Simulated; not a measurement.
**TiTe2 (CdI2 type): how the settings move a single-point run**

Aim: see which settings change the result for TiTe2 (CdI2 type), by how much, and at what cost.

Computed with an electronic-structure code (reference: DFT r2SCAN, scalar-relativistic, plane waves, PAW, unless a step's input says otherwise).

3 further runs of the same task are left out: 2 that didn't finish, 1 set aside as unsound or not needed.

### Step 1. The system as given

The structure is trigonal, space group P-3m1 (No. 164). Conventional cell: a = 3.815 Å, b = 3.815 Å, c = 6.768 Å, α = 90.00°, β = 90.00°, γ = 120.00°. Ti (site symmetry -3m) is surrounded by 6 Te at 2.77 Å. Around Te (site symmetry 3m) lie 3 Ti at 2.77 Å.

As a file:

```
Ti Te
1.0
     3.81516    0.00000    0.00000
    -1.90758    3.30402    0.00000
     0.00000    0.00000    6.76799
Ti Te
1 2
Direct
  0.00000 0.00000 0.00000
  0.33333 0.66667 0.24920
  0.66667 0.33333 0.75080
```

### Step 2. Reference

input.yaml

```yaml
crystal:
  lattice:
    - [3.8151559437, 0.0, 0.0]
    - [-1.9075779719, 3.3040219667, 0.0]
    - [0.0, 0.0, 6.767989229]
  atoms:
    - { symbol: Ti, position: [0.0, 0.0, 0.0] }
    - { symbol: Te, position: [0.3333333333, 0.6666666667, 0.2492036582] }
    - { symbol: Te, position: [0.6666666667, 0.3333333333, 0.7507963418] }
basis:
  ecutwfc: 500
  ecutrho_ratio: 4
kpoints:
  mp_grid: { grid: [10, 10, 6] }
  band_path:
    path:
      - [[0.0, 0.0, 0.0], [0.5, 0.0, 0.0], [0.33333333, 0.33333333, 0.0], [0.0, 0.0, 0.0], [0.0, 0.0, 0.5], [0.5, 0.0, 0.5], [0.33333333, 0.33333333, 0.5], [0.0, 0.0, 0.5]]
      - [[0.5, 0.0, 0.5], [0.5, 0.0, 0.0]]
      - [[0.33333333, 0.33333333, 0.5], [0.33333333, 0.33333333, 0.0]]
    npoints: 14
hamiltonian:
  xc: r2scan
scf:
  occupations: { method: gaussian, width: 0.05 }
  n_extra_bands: 13
output:
  forces: true
  stress: true
  eigenvalues: true
  populations: true
  dos: { projected: true, de: 0.02, nscf_kmesh: { grid: [15, 15, 9] } }
  bader: true
  write_density: true
  write_potential: true
  elf: true
  volumetric_format: npy
```

Command:

```
$ dft run input.yaml --threads 4 --pin off --max-ram 7168MiB --backend cpu --events-out ev --progress --plain --runs-dir out
```

### Step 3. Changing settings: xc_grid 3

input.yaml

```yaml
crystal:
  lattice:
    - [3.815155943733, 2.886735404003e-11, 0.0]
    - [-1.907577971891, 3.304021966657, 0.0]
    - [0.0, 0.0, 6.767989229]
  atoms:
    - { symbol: Ti, position: [0.0, 0.0, 0.0] }
    - { symbol: Te, position: [0.3333333333333, 0.6666666666667, 0.2492036582] }
    - { symbol: Te, position: [0.6666666666667, 0.3333333333333, 0.7507963418] }
basis:
  ecutwfc: 500
  ecutrho_ratio: 4
  xc_grid: 3
kpoints:
  mp_grid: { grid: [10, 10, 6] }
hamiltonian:
  xc: r2scan
scf:
  occupations: { method: gaussian, width: 0.05 }
output:
  forces: true
  stress: true
```

### Step 4. Changed: mp_grid.grid [15, 15, 9], dr2_threshold 1.0e-08

input.yaml

```yaml
crystal:
  lattice:
    - [3.815155943733, 2.886735404003e-11, 0.0]
    - [-1.907577971891, 3.304021966657, 0.0]
    - [0.0, 0.0, 6.767989229]
  atoms:
    - { symbol: Ti, position: [0.0, 0.0, 0.0] }
    - { symbol: Te, position: [0.3333333333333, 0.6666666666667, 0.2492036582] }
    - { symbol: Te, position: [0.6666666666667, 0.3333333333333, 0.7507963418] }
basis:
  ecutwfc: 500
  ecutrho_ratio: 4
kpoints:
  mp_grid: { grid: [15, 15, 9] }
hamiltonian:
  xc: r2scan
scf:
  occupations: { method: gaussian, width: 0.05 }
  convergence: { dr2_threshold: 1.0e-08 }
output:
  forces: true
  stress: true
  write_density: true
  write_potential: true
  elf: true
  volumetric_format: npy
```

Before running it: what results should come out? Wanted: for each run, ending; energy change; pressure; gap; force.

The runs gave:

```
                                               run     ending  energy change  pressure (GPa)  gap (eV)  force (eV/Å)  cycles   time
                                         reference  converged              0             0.1      0.00          0.00       8   28 s
                                      1: xc_grid 3  converged   0.0 meV/atom             0.1      0.00          0.00       8  5.5 s
2: mp_grid.grid [15, 15, 9], dr2_threshold 1.0e-08  converged  +0.7 meV/atom             0.1      0.00          0.02      10   21 s
```

Times don't compare one to one where runs were asked for different outputs or read a saved state (see the inputs); cycles may leave out searches for a lower state.

Residual by cycle in the longest SCF loop of each run; runs are numbered as in the table. The quantity is the density residual dr2, in eV.

```
cycle  reference    run 1    run 2
    1      0.919    0.912    0.896
    2       4.16     4.09     3.46
    3     0.0629   0.0638   0.0686
    4     0.0027  0.00216  0.00227
    5    0.00154  0.00179  0.00177
    6     3.7e-6   4.6e-6   3.3e-6
    7     1.5e-6   1.3e-6   5.1e-7
    8     1.0e-8   1.9e-8   3.1e-7
    9          -        -   4.7e-8
   10          -        -   1.3e-9
```

Of the converged runs whose energies compare with the reference's, «mp_grid.grid [15, 15, 9], dr2_threshold 1.0e-08» moves the energy most (+0.7 meV/atom) and «xc_grid 3» least (0.0 meV/atom). The reference has no spin polarisation; with Ti present, a magnetic state may lie lower.

**Sources of the measured values.**

The values concern the trigonal 1T phase of TiTe₂ (P-3m1).

Rietveld refinement of synchrotron powder diffraction at about 0.36 GPa gave a = 3.764 Å, c = 6.467 Å and a cell volume of 79.36 Å³ [1]. The polycrystalline sample contained a little elemental tellurium [1]. A calculated cell is best relaxed at that pressure; thermal expansion and zero-point motion then leave the measured volume larger than the static one, by roughly 1%.

A Murnaghan fit to volumes up to about 8 GPa gave B₀ = 28.6 GPa with B₀′ = 7.19 [1]. The two parameters are correlated, and the fit spans an anomaly in c/a near 2 GPa, so comparing volumes over the same range is a better test than comparing B₀ alone. At about 8 GPa a first-order transition to a monoclinic C2/m phase sets in, and the phases coexist up to 16 GPa [1]. This onset need not coincide with a calculated enthalpy crossing.

Raman scattering from the powder at ambient conditions put Eg at 105 cm⁻¹ and A1g at 143 cm⁻¹; earlier single-crystal work, quoted in the same paper, gave 102 and 145 cm⁻¹ [1]. The differences have opposite signs, so no uniform frequency shift explains them. Up to about 2 GPa, Eg rises by 3.07 ± 0.67 cm⁻¹/GPa [1]. Its Grüneisen parameter, 0.84, was derived from this slope and the bulk modulus [1], and is not an independent check.

Normal-emission photoemission from a cleaved crystal placed the bonding Te 5pxy states along Γ–A about 1.7 eV below the Fermi level, from a weak peak without dispersion [2]. Spin-orbit coupling splits these states by a few tenths of an eV and belongs in the calculation.

Sources

[1] "Switching of the topologically trivial and non-trivial quantum phase transitions in compressed 1T-TiTe2: Experiments and Theory" (2017, arXiv:1709.00815)
[2] "Three-dimensional band structure of layered TiTe2: Photoemission final-state effects" (2006, arXiv:cond-mat/0604285)

Cost: 4 timed runs behind this (inputs of 3 atoms; 1 unconverged or failed) lasted 5.5 to 70 s of wall time each, on 4 threads of Arm Neoverse V2. Among them: r2SCAN single point, 28 s. The hosts were shared, and the program was a development build.
